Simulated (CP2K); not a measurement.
A run of CP2K 2026.2 is set up as follows.

The input p2ru_bands.inp:

```
&GLOBAL
  PROJECT p2ru_bands
  RUN_TYPE ENERGY_FORCE
  PRINT_LEVEL LOW
&END GLOBAL
&FORCE_EVAL
  METHOD QS
  STRESS_TENSOR ANALYTICAL
  &DFT
    BASIS_SET_FILE_NAME BASIS_MOLOPT_UZH
    POTENTIAL_FILE_NAME POTENTIAL_UZH
    &MGRID
      CUTOFF 675
      REL_CUTOFF 60
      NGRIDS 4
    &END MGRID
    &QS
      METHOD GPW
      EPS_DEFAULT 1.0E-10
    &END QS
    &KPOINTS
      SCHEME MONKHORST-PACK 5 5 9
      GAMMA_CENTERED T
      SYMMETRY T
      SYMMETRY_BACKEND SPGLIB
    &END KPOINTS
    &SCF
      SCF_GUESS ATOMIC
      EPS_SCF 1.0E-6
      MAX_SCF 100
      ADDED_MOS 24
      CHOLESKY OFF
      EPS_EIGVAL 1.0E-7
      &DIAGONALIZATION ON
        ALGORITHM STANDARD
      &END DIAGONALIZATION
      &MIXING ON
        METHOD BROYDEN_MIXING
        ALPHA 0.4
        BETA 1.5
        NBUFFER 8
      &END MIXING
      &SMEAR ON
        METHOD FERMI_DIRAC
        ELECTRONIC_TEMPERATURE 580.23
      &END SMEAR
    &END SCF
    &XC
      &XC_FUNCTIONAL
        &MGGA_X_R2SCAN
        &END MGGA_X_R2SCAN
        &MGGA_C_R2SCAN
        &END MGGA_C_R2SCAN
      &END XC_FUNCTIONAL
    &END XC
    &PRINT
      &KPOINTS ON
      &END KPOINTS
      &MULLIKEN ON
      &END MULLIKEN
      &MO ON
        ENERGIES T
        OCCUPATION_NUMBERS T
        &EACH
          QS_SCF 0
        &END EACH
        ADD_LAST NUMERIC
      &END MO
      &BAND_STRUCTURE
        FILE_NAME bands.bs
        ADDED_MOS 4
        &KPOINT_SET
          UNITS B_VECTOR
          NPOINTS 10
          SPECIAL_POINT GAMMA 0.00000000 0.00000000 0.00000000
          SPECIAL_POINT X 0.00000000 0.00000000 0.50000000
          SPECIAL_POINT S 0.50000000 0.00000000 0.50000000
          SPECIAL_POINT Y 0.50000000 0.00000000 0.00000000
          SPECIAL_POINT GAMMA 0.00000000 0.00000000 0.00000000
          SPECIAL_POINT Z 0.00000000 0.50000000 0.00000000
          SPECIAL_POINT U 0.00000000 0.50000000 0.50000000
          SPECIAL_POINT R 0.50000000 0.50000000 0.50000000
          SPECIAL_POINT T 0.50000000 0.50000000 0.00000000
          SPECIAL_POINT Z 0.00000000 0.50000000 0.00000000
        &END KPOINT_SET
        &KPOINT_SET
          UNITS B_VECTOR
          NPOINTS 10
          SPECIAL_POINT Y 0.50000000 0.00000000 0.00000000
          SPECIAL_POINT T 0.50000000 0.50000000 0.00000000
        &END KPOINT_SET
        &KPOINT_SET
          UNITS B_VECTOR
          NPOINTS 10
          SPECIAL_POINT U 0.00000000 0.50000000 0.50000000
          SPECIAL_POINT X 0.00000000 0.00000000 0.50000000
        &END KPOINT_SET
        &KPOINT_SET
          UNITS B_VECTOR
          NPOINTS 10
          SPECIAL_POINT S 0.50000000 0.00000000 0.50000000
          SPECIAL_POINT R 0.50000000 0.50000000 0.50000000
        &END KPOINT_SET
      &END BAND_STRUCTURE
    &END PRINT
  &END DFT
  &SUBSYS
    &CELL
      A 5.1169000000 0.0000000000 0.0000000000
      B 0.0000000000 5.8915000000 0.0000000000
      C 0.0000000000 0.0000000000 2.8709000000
      PERIODIC XYZ
    &END CELL
    &COORD
      SCALED
      Ru  0.5000000000 0.5000000000 0.5000000000
      Ru  0.0000000000 0.0000000000 0.0000000000
      P   0.3383000000 0.8727000000 0.5000000000
      P   0.6617000000 0.1273000000 0.5000000000
      P   0.8383000000 0.6273000000 0.0000000000
      P   0.1617000000 0.3727000000 0.0000000000
    &END COORD
    &KIND Ru
      BASIS_SET TZVP-MOLOPT-SCAN-GTH-q16
      POTENTIAL GTH-SCAN-q16
    &END KIND
    &KIND P
      BASIS_SET TZVP-MOLOPT-SCAN-GTH-q5
      POTENTIAL GTH-SCAN-q5
    &END KIND
    &PRINT
      &ATOMIC_COORDINATES ON
      &END ATOMIC_COORDINATES
      &CELL ON
      &END CELL
      &SYMMETRY ON
      &END SYMMETRY
    &END PRINT
  &END SUBSYS
  &PRINT
    &FORCES ON
    &END FORCES
    &STRESS_TENSOR ON
    &END STRESS_TENSOR
  &END PRINT
&END FORCE_EVAL
```

Potentials or basis: POTENTIAL_UZH Ru GTH-SCAN-q16, P GTH-SCAN-q5; TZVP-MOLOPT-SCAN-GTH basis.

Run with:

```sh
$ OMP_NUM_THREADS=1 mpirun -n 4 cp2k.psmp -i p2ru_bands.inp -o p2ru_bands.out
```

(1) What does it give for the Mulliken charges?

(2) Predict the largest force.

## Answers

(1) Ru +0.17; P -0.08 e.

(2) 0.190 eV/Å.

The r2SCAN band structure behind this (6 atoms in its input) took 84 s of wall time on 4 MPI ranks of Intel Xeon Platinum 8259CL (Skylake/Cascade Lake). The host was shared with other jobs.
